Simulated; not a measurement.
Input and command of a calculation (plane waves; scalar-relativistic PAW potentials unless the input names others):

```yaml
crystal:
  lattice:
    - [1.645357317, -5.5086345991, 0.0]
    - [1.645357317, 5.5086345991, 0.0]
    - [0.0, 0.0, 4.3368114837]
  atoms:
    - { symbol: Sc, position: [0.8521196518, 0.1985653209, 0.2510489698] }
    - { symbol: Sc, position: [0.1733545099, 0.8468369358, 0.7241548282] }
    - { symbol: Al, position: [0.5730929241, 0.4266722128, 0.2666716155] }
    - { symbol: Al, position: [0.4014329142, 0.5279255305, 0.7581245865] }
  symmetry: { detect: false }
basis:
  ecutwfc: 420
kpoints:
  mp_grid: { grid: [10, 10, 8] }
hamiltonian:
  xc: pbesol
scf:
  occupations: { method: cold, width: 0.005 }
  initial_density: { chi_scale: 0.1 }
output:
  forces: true
  eigenvalues: true
  stress: true
```

```bash
dft run input.yaml --threads 2 --pin off --max-ram 5120MiB --backend cpu --events-out ev --progress --plain --runs-dir out
```

Abridged log:
```
Basis set: ecut = 420 eV, 1533 PW (Γ), exchange–correlation on 80×80×60 points (8 copies of the dense FFT grid, shifted against one another)
Bands: 18, of which v1, the nominal top of the filled ones, is band 14 counted from 1 (13 counted from 0)
Symmetry: 1 space group operations
k-points: 404 of 800 (time reversal used)
SCF iter   1: F=—  HF=-5273.585509 eV  |F-HF|=—  |Δ(HF+E_count)|=         —  Δρ=2.70e-2  dr2=9.58e-1  ethr=3.10e-3  ⟨swp⟩=6.0  Hψ=36720  notcnv=0
SCF iter   2: F=—  HF=-5273.369444 eV  |F-HF|=—  |Δ(HF+E_count)|=   2.16e-1  S|Δr|=    0.00e0  Δρ=1.58e-2  dr2=3.36e-1  ethr=3.10e-3  ⟨swp⟩=2.0  Hψ=11977  notcnv=0  defer=129
SCF iter   3: F=—  HF=-5273.306301 eV  |F-HF|=—  |Δ(HF+E_count)|=   6.31e-2  S|Δr|=    0.00e0  Δρ=8.27e-3  dr2=2.65e-1  ethr=1.20e-3  ⟨swp⟩=2.1  Hψ=11167  notcnv=0  defer=129
SCF iter   4: F=—  HF=-5273.260351 eV  |F-HF|=—  |Δ(HF+E_count)|=   4.59e-2  S|Δr|=    0.00e0  Δρ=2.96e-3  dr2=2.93e-2  ethr=9.47e-4  ⟨swp⟩=2.1  Hψ=13627  notcnv=0  defer=119
SCF iter   5: F=—  HF=-5273.255234 eV  |F-HF|=—  |Δ(HF+E_count)|=   5.12e-3  S|Δr|=    0.00e0  Δρ=8.54e-4  dr2=1.06e-3  ethr=1.04e-4  ⟨swp⟩=2.0  Hψ=10717  notcnv=0  defer=119
SCF iter   6: F=—  HF=-5273.255070 eV  |F-HF|=—  |Δ(HF+E_count)|=   1.64e-4  S|Δr|=    0.00e0  Δρ=2.28e-4  dr2=4.16e-5  ethr=3.78e-6  ⟨swp⟩=2.3  Hψ=10796  notcnv=0  defer=119
SCF iter   7: F=—  HF=-5273.255092 eV  |F-HF|=—  |Δ(HF+E_count)|=   2.19e-5  S|Δr|=    0.00e0  Δρ=7.07e-5  dr2=2.83e-6  ethr=1.48e-7  ⟨swp⟩=2.7  Hψ=10934  notcnv=0  defer=119
SCF iter   8: F=—  HF=-5273.255094 eV  |F-HF|=—  |Δ(HF+E_count)|=   2.07e-6  S|Δr|=    0.00e0  Δρ=2.52e-5  dr2=9.42e-7  ethr=1.01e-8  ⟨swp⟩=2.5  Hψ=11292  notcnv=0  defer=119
SCF iter   9: F=-5273.255094 eV  HF=-5273.255094 eV  |F-HF|=4.08e-8  |Δ(HF+E_count)|=   2.59e-8  S|Δr|=    0.00e0  Δρ=6.52e-6  dr2=6.07e-8  ethr=3.57e-10  ⟨swp⟩=4.4  Hψ=26483  notcnv=0
SCF 1 converged in 9 iterations: F = -5273.255094 eV  dr2 = 6.07e-8
SCF converged after 9 iterations
Stability not checked: this state was not tested for a lower state beside it, because cold or Methfessel-Paxton smearing, or corrected tetrahedra, fill the levels in a way that the test cannot read (fill_not_monotonic; see scf.lower_state_search)
Free energy (F): -5273.255094 eV
Harris-Foulkes:  -5273.255094 eV  (|F-HF|=4.08e-8)
Internal energy: -5273.255085 eV  (E = F + TS)
E sigma→0 (E₀):  -5273.255091 eV
Entropy (-TS):   -0.000010 eV (-0.002 meV/atom)
Fermi energy:    8.854784 eV
Step filling:    the computed levels leave a gap of 0.0005 eV = 0.1 smearing widths at the electron count; against every level under it full and every level over it empty, smearing changes F+E_penalty+E_count by +6.77e-4 meV and its σ→0 estimate by +3.86e-3 meV
--- Forces (eV/Å), atoms counted from 1 ---
  atom   1  Sc    -0.48307214    -0.87818968     0.02081887
  atom   2  Sc    -0.12074426    -0.27771543     1.03130795
  atom   3  Al     0.07640462     0.66403415    -0.96928672
  atom   4  Al     0.52741299     0.49184191    -0.08286235
--- Stress (GPa, compression-positive) ---
       -0.127657      -0.390384      -0.274343
       -0.390384       1.707403      -0.265387
       -0.274343      -0.265386       0.940260
  P = ⅓ Tr σ = 0.8400 GPa (8.400 kbar)
```

Apart from outputs and empty bands, the input differs from a reference run on usual settings in scf.initial_density.chi_scale: not typed → 0.1; crystal.symmetry: not typed → {"detect": false}; scf.occupations.method: "gaussian" → "cold"; scf.occupations.width: 0.15 → 0.005. The reference, at the same geometry (not necessarily relaxed), gave pressure 0.87 GPa, largest force 1.174 eV/Å, no gap on the mesh. This run converged in 9 SCF iterations (reference: 7) with an energy at zero smearing 0.05 meV/atom below the reference's, pressure 0.84 GPa, largest force 1.177 eV/Å, no gap on the mesh. Its k mesh, for so narrow a smearing in a metal, is looser than usual, yet energy, pressure and forces hardly moved.

Time: 34 s on 2 threads of Arm Neoverse V1, with other jobs on the host, peak memory 0.7 GiB.